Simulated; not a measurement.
**MoS2: do the settings matter for the field gradients?**

Cell: a structure deposited in the COD, atoms as given.

```
CELL_PARAMETERS angstrom
1.58150 0.91308 6.12333
-1.58150 0.91308 6.12333
0.00000 -1.82616 6.12333
ATOMIC_POSITIONS crystal
Mo 0.00000 0.00000 0.00000
S 0.25160 0.25160 0.25160
S 0.41510 0.41510 0.41510
```

Atom numbers follow the list; atoms alike are taken as one site, whose name carries the number of the first.

Reference run. Computed with an electronic-structure code: DFT, PBE, plane waves and PAW, scalar-relativistic, collinear spin, 420 eV cutoff, Γ-centred 16×16×16 k-points, Fermi–Dirac smearing 0.02 eV. Start moments as typed (μB): 2 on each Mo, none on the rest.

(1) The input is changed as follows: `hamiltonian.pseudopotentials`: {kind: paw} → {kind: paw, source: dft}; `hamiltonian.dispersion`: not typed → d4; `hamiltonian.hubbard`: not typed → {sites: [{species: Mo, l: d, u_eff: 2.0}], double_counting: amf}. What happens to V_zz (10²¹ V/m²) and η?

Results:

(1) 

```
site  atom  V_zz reference  η reference  V_zz changed  η changed
  Mo     1           -9.08         0.00         -9.81       0.00
  S2     2           -6.39         0.00         -6.49       0.00
  S3     3           -6.25         0.00         -6.36       0.00
```

The largest change of V_zz is on Mo, from -9.08 to -9.81. In per cent, |V_zz| changes by +8 on Mo, +2 on S (all sites that start above 0.5). The dispersion term itself leaves the density as it is. The cutoff that the program takes moves with it, from 420 to 510 eV. The changed run reads another set of PAW files. Its pressure is 6 GPa, against 9 GPa in the reference run. SCF iterations: 13 and 16.

On the reference run: The calculated pressure of 9 GPa (PBE) comes largely from the unrelaxed atoms: it is 2.9 GPa once they are relaxed in the same cell. The largest force is 1.3 eV/Å, so the atoms aren't at the calculated equilibrium and relaxing them would move these values. Without spin–orbit coupling (the program notes it for Mo) the gradients can shift by some per cent, and by up to a factor of two, as the program warns. The start moments die out, and the run ends without spin.

Cost: 3 timed runs behind this (inputs of 3 atoms) took 98 s to 3.8 min of wall time each, on one thread of Intel Xeon Platinum 8488C (Sapphire Rapids). Launch command: `dft run input.yaml --threads 1 --pin off --max-ram 3072MiB --backend cpu --events-out ev --progress --plain --runs-dir out`. The hosts were shared, so the times are rough. The program was a development build.
